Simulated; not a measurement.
# Na3ScCl6 — Cl-37 NMR of the central transition

Cell: a computed structure from the Materials Project (it need not be an observed phase), taken as it stands.

Space group P2_1/c (No. 14); a = 6.6493, b = 7.1307, c = 11.8347 Å, β = 123.57°.

```
site  Wyckoff  site symmetry       x       y       z
 Na1       4e              1  0.7121  0.9181  0.2428
 Na5       2d             -1  0.5000  0.0000  0.5000
  Sc       2a             -1  0.0000  0.5000  0.5000
 Cl9       4e              1  0.9023  0.5559  0.2655
Cl13       4e              1  0.2411  0.7965  0.5755
Cl17       4e              1  0.6311  0.6777  0.4373
```

One atom of each set is listed.

Level of theory: DFT, r2SCAN, plane waves and PAW, scalar-relativistic, 500 eV cutoff, Γ-centred 5×4×3 k-points, Fermi–Dirac smearing 0.02 eV.

Cl-37 has I = 3/2 and Q = -63.93 mb (Pyykkö 2018); at 21.1 T its Larmor frequency is ν₀ = 73.4 MHz. Only the quadrupole interaction is simulated: positions count from each site's isotropic chemical shift, and shift anisotropy, dipolar and J coupling are left out.

Task: Simulate the second-order pattern (static powder, Gaussian broadening 4 kHz) of site Cl17 (1 Sc at 2.48 Å, 2 Na at 2.70–2.79 Å; also 1 Na at 3.15 Å).

Result: The calculation gives C_Q = -7.24 MHz and η = 0.15, so ν_Q = 3.62 MHz and the centre of gravity lies at -245 ppm (-18.0 kHz).

offset (kHz), height and a bar:
```
    -74.9          0 
    -71.1          5 ##
    -67.3         40 ############
    -63.5         60 ##################
    -59.7         67 ####################
    -55.8         78 #######################
    -52.0        100 ##############################
    -48.2         94 ############################
    -44.4         72 ######################
    -40.6         63 ###################
    -36.8         58 #################
    -32.9         54 ################
    -29.1         51 ###############
    -25.3         49 ###############
    -21.5         48 ##############
    -17.7         47 ##############
    -13.9         46 ##############
    -10.0         46 ##############
     -6.2         46 ##############
     -2.4         45 ##############
      1.4         39 ############
      5.2         37 ###########
      9.1         39 ############
     12.9         42 ############
     16.7         45 ##############
     20.5         51 ###############
     24.3         62 ###################
     28.1         89 ###########################
     32.0         90 ###########################
     35.8         46 ##############
     39.6          5 ##
     43.4          0
```

At Cl17 V_zz points along its shortest bond, to Sc (within 6°).

Cost: the run behind this (20 atoms in its input) took 2.5 min (wall time) on one thread of Arm Neoverse V2. Command: `dft run input.yaml --threads 1 --pin off --max-ram 2560MiB --backend cpu --events-out ev --progress --plain --runs-dir out`. The host was shared with other jobs. The program was a development build.
